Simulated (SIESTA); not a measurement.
Crystal: VClO.

```
CELL_PARAMETERS angstrom
3.30000 0.00000 0.00000
0.00000 3.78000 0.00000
0.00000 0.00000 7.91000
ATOMIC_POSITIONS crystal
V 0.50000 0.00000 0.88520
V 0.00000 0.50000 0.11480
Cl 0.00000 0.00000 0.67210
Cl 0.50000 0.50000 0.32790
O 0.00000 0.00000 0.04580
O 0.50000 0.50000 0.95420
```

```yaml
Program: SIESTA 5.4.2
Task: single point
Functional: PBEsol
Potentials_or_basis: PseudoDojo 0.4 standard (PBEsol files)
Basis: DZP (energy shift 0.003 Ry; two zetas on semicore shells)
Grid_cutoff: 800 Ry
Energy_shift: 0.003 Ry
k_mesh: 8 × 7 × 4
Occupations: fermi-dirac, width 0.05 eV
Spin: collinear spin, ferromagnetic start
Starting_moments: "[2.0, 2.0, 0.0, 0.0, 0.0, 0.0] μB"
```

On this cell: pressure -1.3 GPa; largest force 0.189 eV/Å; net moment 4.00 μB per cell; site moments V +2.09; Cl -0.03; O -0.06 μB; band gap on the k mesh none (metal or under the smearing width).

The same run follows on a disturbed copy (atoms moved at random, drawn with an rms of 0.05 Å):

```xyz
6
Lattice="3.3000 0.0000 0.0000 0.0000 3.7800 0.0000 0.0000 0.0000 7.9100" Properties=species:S:1:pos:R:3 pbc="T T T"
V     1.6526   -0.0255    6.9721
V    -0.0045    1.9045    0.8450
Cl   -0.0237    0.0082    5.2882
Cl    1.6257    1.8711    2.6111
O    -0.0407   -0.0350    0.3904
O     1.7488    1.9041    7.5503
```

Task: What does the disturbed cell give?

Result: The energy (extrapolated to zero smearing) moves by +18.5 meV/atom; pressure -1.3 GPa; largest force 1.132 eV/Å; net moment 4.00 μB per cell; site moments V +2.18, +2.01; Cl -0.03; O -0.06 μB; band gap on the k mesh none (metal or under the smearing width).

Forces in eV/Å, atoms in the order of the input:
```
V   -0.274  0.271  0.184
V    0.494 -0.430  0.906
Cl   0.122 -0.006  0.185
Cl   0.165  0.006 -0.604
O    0.402  0.687 -0.247
O   -0.907 -0.528 -0.423
```

Stress tensor (GPa, compression positive):
```
-1.46  0.06  2.08
 0.06 -0.20 -0.24
 2.08 -0.24 -2.20
```

Caveats: the basis of atomic orbitals isn't converged, which shifts pressures, moduli and gaps; semilocal functionals often make such compounds metallic where correlation or magnetic order opens a gap, which also shifts bond lengths.

Of two timed runs behind this (PBEsol single point; inputs of 6 atoms), the shorter took 10 min of wall time and the longer 11 min, on one thread of Intel Xeon at 2.5 GHz (Skylake/Cascade Lake). Launch command: `siesta VClO.fdf > VClO.out 2>&1`. The hosts were shared, so the times are rough.
